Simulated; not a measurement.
Wanted: the native input for a run.

- Task: single point
- Functional: PBEsol
- Potentials or basis: all-electron LAPW, scalar-relativistic
- Cutoff: 291 eV (chosen from the basis error)
- Basis error allowed: 0.001 eV/atom
- k mesh: 7 × 7 × 6
- Occupations: fermi-dirac, width 0.05 eV
- Spin: collinear spin, ferromagnetic start
- Starting moments: [0.0, 1.0] μB
- Hubbard terms: Ni d U = 2 eV, Pt d U = 2 eV

NiPt:

```
CELL_PARAMETERS angstrom
2.70994 0.00000 0.00000
0.00000 2.70994 0.00000
0.00000 0.00000 3.57832
ATOMIC_POSITIONS crystal
Pt 0.00000 0.00000 0.00000
Ni 0.50000 0.50000 0.50000
```

The cell comes from a database or a generator and needn't be the stable form of this composition.

The input as run:

input.yaml

```yaml
crystal:
  lattice:
    - [2.7099397941, 0.0, 0.0]
    - [0.0, 2.7099397941, 0.0]
    - [0.0, 0.0, 3.57832]
  atoms:
    - { symbol: Pt, position: [0.0, 0.0, 0.0] }
    - { symbol: Ni, position: [0.5, 0.5, 0.5], spin: 1.0 }
kpoints:
  mp_grid: { grid: [7, 7, 6] }
scf:
  occupations: { method: fermi_dirac, width: 0.05 }
hamiltonian:
  xc: pbesol
  pseudopotentials: { kind: all_electron, lapw: { basis_error: 0.001 } }
  hubbard:
    sites: [{ species: Ni, l: d, u_eff: 2 }, { species: Pt, l: d, u_eff: 2 }]
    double_counting: fll
    projectors: ortho-atomic
magnetization:
  spin_polarized: true
output:
  forces: true
  stress: true
  eigenvalues: true
  hubbard: {}
```

Potentials or basis: all-electron LAPW, scalar-relativistic.

Launch:

```bash
$ dft run input.yaml --threads 2 --pin off --max-ram 6144MiB --backend cpu --events-out ev --progress --plain --runs-dir out
```

Results of the run:

```
Pressure               : -3.7 GPa
Band gap on the k mesh : none (metal or under the smearing width)
Net moment             : 1.25 μB per cell
Absolute moment        : 1.35 μB per cell
Site moments           : Pt +0.40; Ni +0.88 μB
```

Caveat: the k mesh is thin for a metal, which can move the energy by tens of meV per atom; the magnetic state may not be the lowest; U is the effective U less J, on atomic orbitals that reach past the spheres; the U is typed as a test and isn't derived for this compound.

Wall time 32 s on 2 threads of Arm Neoverse V2, with other jobs on the host, peak memory 0.54 GiB.
